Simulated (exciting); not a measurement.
# B2W (P6/mmm) in exciting: reference runs

How does B2W come out in PBEsol? The cell is run as given, and energy against volume gives the equilibrium volume and stiffness.

All numbers are computed with exciting sodium; they aren't measurements. Logs are shortened: lines on timing, memory, paths and dates and some standing lists are left out, and cuts for length are marked.

### 1 The crystal as given

It takes space group P6/mmm (No. 191, hexagonal). The conventional cell has a = 3.020 Å, b = 3.020 Å, c = 3.050 Å, α = 90.00°, β = 90.00°, γ = 120.00°. W (site symmetry 6/mmm) has 12 B at 2.32 Å as nearest neighbours. Around B (site symmetry -6m2) lie 3 B at 1.74 Å.

### 2 Single point, PBEsol

Contents of input.xml:

```xml
<input>
  <title>B2W</title>
  <structure speciespath="./" tshift="false">
    <crystal scale="1">
      <basevect>5.706972896370 0.000000000000 0.000000000000</basevect>
      <basevect>-2.853486448185 4.942383506911 0.000000000000</basevect>
      <basevect>0.000000000000 0.000000000000 5.763664680109</basevect>
    </crystal>
    <species speciesfile="W.xml" rmt="2.3">
      <atom coord="0.000000000000 0.000000000000 0.000000000000"/>
    </species>
    <species speciesfile="B.xml" rmt="1.45">
      <atom coord="0.666666666700 0.333333333300 0.500000000000"/>
      <atom coord="0.333333333300 0.666666666700 0.500000000000"/>
    </species>
  </structure>
  <groundstate do="fromscratch" ngridk="10 10 9" rgkmax="7" gmaxvr="14" lmaxapw="10" lmaxmat="10" lmaxvr="8" xctype="GGA_PBE_SOL" stype="Fermi Dirac" swidth="0.00183747" nempty="16" ValenceRelativity="iora*" epsengy="1e-05" epspot="1e-05" maxscl="60" tforce="true" outputlevel="normal"/>
  <properties>
    <chargedensityplot>
      <plot3d>
        <box grid="16 16 16">
          <origin coord="0 0 0"/>
          <point coord="1 0 0"/>
          <point coord="0 1 0"/>
          <point coord="0 0 1"/>
        </box>
      </plot3d>
    </chargedensityplot>
    <elfplot>
      <plot3d>
        <box grid="16 16 16">
          <origin coord="0 0 0"/>
          <point coord="1 0 0"/>
          <point coord="0 1 0"/>
          <point coord="0 0 1"/>
        </box>
      </plot3d>
    </elfplot>
    <exccplot>
      <plot3d>
        <box grid="16 16 16">
          <origin coord="0 0 0"/>
          <point coord="1 0 0"/>
          <point coord="0 1 0"/>
          <point coord="0 0 1"/>
        </box>
      </plot3d>
    </exccplot>
  </properties>
</input>
```

Potentials or basis: all-electron LAPW+lo, shipped species files, valence relativity iora*.

Started as:

```console
$ OMP_NUM_THREADS=1 exciting_smp
```

INFO.OUT:

```text
================================================================================
EXCITING SODIUM started
[... 10 lines left out ...]

 Lattice vectors (cartesian) :
      5.7069728964      0.0000000000      0.0000000000
     -2.8534864482      4.9423835069      0.0000000000
      0.0000000000      0.0000000000      5.7636646801

 Reciprocal lattice vectors (cartesian) :
      1.1009663829      0.6356432376     -0.0000000000
      0.0000000000      1.2712864751      0.0000000000
      0.0000000000     -0.0000000000      1.0901372054

 Unit cell volume                           :     162.5702067580
 Brillouin zone volume                      :       1.5258036413

 Species :    1 (W)
     parameters loaded from                 :    W.xml
     name                                   :    tungsten
     nuclear charge                         :     -74.00000000
     electronic charge                      :      74.00000000
     atomic mass                            :  335119.81910000
     muffin-tin radius                      :       2.30000000
     # of radial points in muffin-tin       :     450

     atomic positions (lattice) :
       1 :   0.00000000  0.00000000  0.00000000

 Species :    2 (B)
     parameters loaded from                 :    B.xml
     name                                   :    boron
     nuclear charge                         :      -5.00000000
     electronic charge                      :       5.00000000
     atomic mass                            :   19707.24741000
     muffin-tin radius                      :       1.45000000
     # of radial points in muffin-tin       :     250

     atomic positions (lattice) :
       1 :   0.66666667  0.33333333  0.50000000
       2 :   0.33333333  0.66666667  0.50000000

 Total number of atoms per unit cell        :       3

 Spin treatment                             :    spin-unpolarised

 Number of Bravais lattice symmetries       :      24
 Number of crystal symmetries               :      24

 k-point grid                               :      10   10    9
 Total number of k-points                   :      70
 k-point set is reduced with crystal symmetries

 R^MT_min * |G+k|_max (rgkmax)              :       7.00000000
 Species with R^MT_min                      :       2 (B)
 Maximum |G+k| for APW functions            :       4.82758621
 Maximum |G| for potential and density      :      14.00000000

 G-vector grid sizes                        :      27    27    27
 Total number of G-vectors                  :    7519

 Maximum angular momentum used for
     APW functions                          :      10
     computing H and O matrix elements      :      10
     potential and density                  :       8
     inner part of muffin-tin               :       2

 Total nuclear charge                       :     -84.00000000
 Total electronic charge                    :      84.00000000
 Total core charge                          :      50.00000000
 Total valence charge                       :      34.00000000

 Number of empty states                     :      16
 Total number of valence states             :      34

 Maximum Hamiltonian size                   :     356
 Maximum number of plane-waves              :     321
 Total number of local-orbitals             :      35

 Exchange-correlation type                  :      22
[... 23 lines left out ...]
+ SCF iteration number :    1                                                  +
++++++++++++++++++++++++++++++++++++++++++++++++++++++++++++++++++++++++++++++++
 Total energy                               :    -16179.70841367
 _______________________________________________________________
 Fermi energy                               :         0.66391706
 Kinetic energy                             :     18278.61193157
 Coulomb energy                             :    -34129.99740890
 Exchange energy                            :      -322.85184458
 Correlation energy                         :        -5.47109176

 DOS at Fermi energy (states/Ha/cell)       :        16.51318337

 Electron charges :
     core                                   :        50.00000000
     core leakage                           :         0.00159886
     valence                                :        34.00000000
     interstitial                           :         6.00845196
     charge in muffin-tin spheres :
                  atom     1     W          :        70.86770049
                  atom     2     B          :         3.56192378
                  atom     3     B          :         3.56192378
     total charge in muffin-tins            :        77.99154804
     total charge                           :        84.00000000
[... 254 lines left out ...]
 Electron charges :
     core                                   :        50.00000000
     core leakage                           :         0.00160731
     valence                                :        34.00000000
     interstitial                           :         5.79391132
     charge in muffin-tin spheres :
                  atom     1     W          :        71.52012438
                  atom     2     B          :         3.34298215
                  atom     3     B          :         3.34298215
     total charge in muffin-tins            :        78.20608868
     total charge                           :        84.00000000

 RMS change in effective potential (target) :  0.858635E-01  ( 0.100000E-04)
 Absolute change in total energy   (target) :   7.16494      ( 0.100000E-04)
 Charge distance                   (target) :  0.280917E-02  ( 0.100000E-04)
 Abs. change in max-nonIBS-force   (target) :   0.00000      ( 0.500000E-04)

++++++++++++++++++++++++++++++++++++++++++++++++++++++++++++++++++++++++++++++++
[... 11 further cycles ...]
+ SCF iteration number :   22                                                  +
++++++++++++++++++++++++++++++++++++++++++++++++++++++++++++++++++++++++++++++++
 Total energy                               :    -16210.87131907
 _______________________________________________________________
 Fermi energy                               :         0.66256760
 Kinetic energy                             :     18256.61996529
 Coulomb energy                             :    -34138.73933099
 Exchange energy                            :      -323.26857470
 Correlation energy                         :        -5.48337866

 DOS at Fermi energy (states/Ha/cell)       :        32.07507198

 Electron charges :
     core                                   :        50.00000000
     core leakage                           :         0.00161069
     valence                                :        34.00000000
     interstitial                           :         5.76589159
     charge in muffin-tin spheres :
                  atom     1     W          :        71.58943577
                  atom     2     B          :         3.32233632
                  atom     3     B          :         3.32233632
     total charge in muffin-tins            :        78.23410841
     total charge                           :        84.00000000
[... 259 lines left out ...]
 Electron charges :
     core                                   :        50.00000000
     core leakage                           :         0.00161069
     valence                                :        34.00000000
     interstitial                           :         5.76588957
     charge in muffin-tin spheres :
                  atom     1     W          :        71.58944102
                  atom     2     B          :         3.32233470
                  atom     3     B          :         3.32233470
     total charge in muffin-tins            :        78.23411043
     total charge                           :        84.00000000

 RMS change in effective potential (target) :  0.124857E-07  ( 0.100000E-04)
 Absolute change in total energy   (target) :  0.155335E-05  ( 0.100000E-04)
 Charge distance                   (target) :  0.418085E-09  ( 0.100000E-04)
 Abs. change in max-nonIBS-force   (target) :   0.00000      ( 0.500000E-04)

++++++++++++++++++++++++++++++++++++++++++++++++++++++++++++++++++++++++++++++++
| Convergency criteria checked for the last 2 iterations                       +
| Convergence targets achieved. Performing final SCF iteration                 +
++++++++++++++++++++++++++++++++++++++++++++++++++++++++++++++++++++++++++++++++
 Total energy                               :    -16210.87144336
 _______________________________________________________________
 Fermi energy                               :         0.66256751
 Kinetic energy                             :     18256.61984246
 Coulomb energy                             :    -34138.73933146
 Exchange energy                            :      -323.26857565
 Correlation energy                         :        -5.48337872

 DOS at Fermi energy (states/Ha/cell)       :        32.07498673

 Electron charges :
     core                                   :        50.00000000
     core leakage                           :         0.00161069
     valence                                :        34.00000000
     interstitial                           :         5.76588957
     charge in muffin-tin spheres :
                  atom     1     W          :        71.58944103
                  atom     2     B          :         3.32233470
                  atom     3     B          :         3.32233470
     total charge in muffin-tins            :        78.23411043
     total charge                           :        84.00000000

++++++++++++++++++++++++++++++++++++++++++++++++++++++++++++++++++++++++++++++++
+ Self-consistent loop stopped                                                 +
++++++++++++++++++++++++++++++++++++++++++++++++++++++++++++++++++++++++++++++++
 STATE.OUT is written

--------------------------------------------------------------------------------
- Writing atomic positions and forces                                          -
--------------------------------------------------------------------------------

 Atomic positions (lattice) :
 atom     1   W  :     0.00000000    0.00000000    0.00000000
 atom     2   B  :     0.66666667    0.33333333    0.50000000
 atom     3   B  :     0.33333333    0.66666667    0.50000000

 Total atomic forces including IBS (cartesian) :
 atom     1   W  :     0.00000000   -0.00000000    0.00000000
 atom     2   B  :    -0.00000000    0.00000000    0.00000000
 atom     3   B  :    -0.00000000    0.00000000    0.00000000

 Atomic force components including IBS (cartesian) :
 atom     1   W  :     0.00000000    0.00000000    0.00000000   HF force
                 :     0.00000000    0.00000000   -0.00000000   core correction
                 :    -0.00000000    0.00000000    0.00000000   IBS correction
 atom     2   B  :    -0.00000000    0.00000000    0.00000000   HF force
                 :    -0.00000000    0.00000000    0.00000000   core correction
                 :    -0.00000000    0.00000000    0.00000000   IBS correction
 atom     3   B  :     0.00000000   -0.00000000    0.00000000   HF force
                 :     0.00000000   -0.00000000    0.00000000   core correction
                 :     0.00000000   -0.00000000    0.00000000   IBS correction

********************************************************************************
[... 7 lines left out ...]
| EXCITING SODIUM stopped                                                      =
================================================================================
```

Run time: 15 min. Hardware: 1 thread of Intel Xeon at 2.50GHz (Skylake/Cascade Lake), shared host; peak memory 0.16 GiB.

What came out:

```yaml
Free_energy: -441120.2937 eV
Band_gap_on_the_k_mesh: none (metal or under the smearing width)
All_electrons_inside_the_program's_atomic_spheres: W 71.59; B 3.32 (radii W 2.3, B 1.45 bohr)
```

Levels at points of the mesh, in eV from the Fermi level:
```
           k point  band 13  band 14  band 15  band 16  band 17  band 18  band 19  band 20  band 21  band 22
(0.00, 0.00, 0.00)    -6.29    -6.29    -6.22    -3.71     0.37     0.37     3.37     3.37     3.49     3.49
(0.50, 0.00, 0.00)   -11.26    -6.44    -6.43    -5.50    -0.65     1.43     1.52     2.31     5.75     7.05
```

Caveat: the log's total energy holds no entropy term; the free energy is that total less TS from the occupations.

[end of part 1 of 2]
